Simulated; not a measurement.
**Hg4Pt (Im-3m)**

The calculation used DFT PBEsol, scalar-relativistic, plane waves, PAW.

Cutoff 420 eV; k points 8×8×8 on the computed 5-atom cell (Γ-centred); Gaussian smearing, width 0.10 eV; no spin polarisation.

The structure is relaxed at this level of theory with its symmetry kept. Whether it is the stable form of this composition wasn't checked.

```yaml
crystal:
  lattice:
    - [-3.11444, 3.11444, 3.11444]
    - [3.11444, -3.11444, 3.11444]
    - [3.11444, 3.11444, -3.11444]
  atoms:
    - { symbol: Hg, position: [0.50000, 0.50000, 0.50000] }
    - { symbol: Hg, position: [0.50000, 0.00000, 0.00000] }
    - { symbol: Hg, position: [0.00000, 0.00000, 0.50000] }
    - { symbol: Hg, position: [0.00000, 0.50000, 0.00000] }
    - { symbol: Pt, position: [0.00000, 0.00000, 0.00000] }
```

| Item | Value |
| --- | --- |
| Space group | Im-3m (No. 229) |
| Volume per atom | 24.17 Å³ |
| Formation energy from the elements' standard states (Br, Hg as crystals; uncorrected) | -0.134 eV/atom |
| Kohn–Sham band gap | none (metal) |
| Density of states at the Fermi level | 1.03 states/eV per cell |
| Bulk modulus | 82 GPa |
| Its pressure derivative | 5.9 |
| Bader charges (e) | Hg (4 in the cell) 0.09, Pt (1 in the cell) -0.37 |

Spin-orbit coupling is left out, which matters for the bands of heavy elements.

Cost: 6 runs of about 2.6 core-minutes in all, on Arm Neoverse V2 (shared hosts).